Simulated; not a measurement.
## Polymorphs of SiS2

Theory: DFT r2SCAN, scalar-relativistic, plane waves, PAW. Settings: cutoff 500 eV, Γ-centred meshes no coarser than 0.19 Å⁻¹ for metals and 0.3 Å⁻¹ for insulators (2π included), Gaussian smearing.

These are static lattice energies at zero pressure. Larger cells and other orderings weren't all tried, so the list isn't exhaustive. For metals, differences of a few meV/atom aren't resolved. No dispersion correction is applied, so the spacing between layers, chains or molecules is poorly fixed, and with it the volume and density (SiS2 Ibam). No run is spin-polarised.

```tsv
#	started from	space group	atoms	V (Å³/atom)	ΔE (meV/atom)	gap on mesh (eV)
1	database cell	Ibam (No. 72)	6	26.5	0	3.38
2	database cell	I-42d (No. 122)	6	22.4	20	3.53
3	fluorite type	Fm-3m (No. 225)	3	17.2	1273	0.00
4	AlB2 type, changed	P6/mmm (No. 191)	3	17.7	1783	0.00
```

The lowest structure: Space group Ibam (No. 72), orthorhombic, a = 5.791 Å, b = 9.893 Å, c = 5.545 Å. Si has 4 S at 2.13 Å and 2 Si at 2.77 Å; S has 2 Si at 2.13 Å. Its energy against the elements is -0.759 eV/atom. The zero of energy is the lowest elemental structures computed at the same level; no fitted shifts are applied.

```cif
data_structure
_symmetry_space_group_name_H-M 'Ibam'
_symmetry_Int_Tables_number 72
_cell_length_a 5.7907
_cell_length_b 9.8932
_cell_length_c 5.5446
_cell_angle_alpha 90.000
_cell_angle_beta 90.000
_cell_angle_gamma 90.000
_cell_volume 317.65
loop_
_atom_site_label
_atom_site_type_symbol
_atom_site_symmetry_multiplicity
_atom_site_Wyckoff_symbol
_atom_site_fract_x
_atom_site_fract_y
_atom_site_fract_z
_atom_site_occupancy
Si1 Si 4 a 0.00000 0.00000 0.75000 1
S1 S 8 j 0.79970 0.88530 0.00000 1
```

The second: Space group I-42d (No. 122), tetragonal, a = 5.554 Å, c = 8.697 Å. Si has 4 S at 2.14 Å; around S lie 2 Si at 2.14 Å.

Timing: 9 of the runs behind this (inputs of 2 to 32 atoms) took 3 s to 7.3 min of wall time each (median 63 s), on 1 to 10 threads of various Arm Neoverse and Intel Xeon processors (where recorded). Some hosts were shared, and the program was a development build.
